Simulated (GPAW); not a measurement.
## DyS in GPAW: convergence with density grid spacing (A)

Input of the first run (density grid spacing (A) 0.24); the others differ in this setting and in those tied to it:

File run.py:

```python
from ase.dft.bandgap import bandgap
from ase.io import read, write
from ase.units import GPa
from gpaw import GPAW, PW

atoms = read('DyS.xyz')
atoms.set_initial_magnetic_moments([5.0, 0.0])

calc = GPAW(mode=PW(800),
            h=0.24,
            xc='LDA',
            kpts={'size': (6, 6, 6), 'gamma': True},
            occupations={'name': 'fermi-dirac', 'width': 0.05},
            nbands=27,
            convergence={'density': 1e-05, 'energy': 1e-05},
            maxiter=100,
            txt='gpaw.txt')
atoms.calc = calc
energy = atoms.get_potential_energy()
forces = atoms.get_forces()
stress = atoms.get_stress()
calc.write('gs.gpw')
write('result.traj', atoms)
print(f'Energy: {energy:.6f} eV')
print('Forces (eV/A):')
print(forces.round(4))
print('Stress (GPa):', (stress / GPa).round(3))
print('Moments:', calc.get_magnetic_moments().round(3))
print('Fermi level:', round(calc.get_fermi_level(), 4), 'eV')
print(f'Gap: {bandgap(calc)[0]:.4f} eV, direct: {bandgap(calc, direct=True)[0]:.4f} eV')
```

The input DyS.xyz:

```xyz
2
Lattice="0.0000000000 2.7516616278 2.7516616278 2.7516616278 0.0000000000 2.7516616278 2.7516616278 2.7516616278 0.0000000000" Properties=species:S:1:pos:R:3 pbc="T T T"
Dy     0.0000000000      0.0000000000      0.0000000000
S      2.7516616278      2.7516616278      2.7516616278
```

Potentials or basis: the program's PAW data sets (release 1.2.1) made for this functional, pw.

Run with:

```sh
$ OMP_NUM_THREADS=1 python run.py
```

The cell comes from a database or a generator and needn't be the stable form of this composition.

Hardware: 1 thread of Arm Neoverse V2, on a shared host.

| density grid spacing (A) | energy less the tightest run, at zero smearing (meV/atom) | pressure (GPa) | SCF cycles | CPU time (s) | peak memory (GiB) |
| --- | --- | --- | --- | --- | --- |
| 0.24 | 0.62 | -3.38 | 16 | 33 | 0.19 |
| 0.2 | 0.11 | -3.32 | 16 | 31 | 0.19 |
| 0.17 | 0.00 | -3.32 | 16 | 45 | 0.21 |
| 0.15 | 0.00 | -3.32 | 16 | 57 | 0.23 |
| 0.13 | 0.00 | -3.32 | 16 | 70 | 0.25 |
| 0.11 | 0.00 | -3.32 | 16 | 100 | 0.31 |
| 0.09 | 0.00 | -3.32 | 16 | 200 | 0.44 |

Against the tightest run, the energy stays within 1 meV/atom from 0.24 on; the pressure stays within 0.1 GPa from 0.24 on. The tightest run that finished is the yardstick and may itself not be fully converged.

Caveat, for the tightest run too: one-centre terms of the f shell are cut off; the magnetic or orbital state may not be the lowest; spin-orbit coupling is left out, which moves the levels of the heavy elements; without U or exact exchange the f levels are misplaced, which can close gaps and shift moments and volumes. The state reached can hang on the start; a lower one may exist.
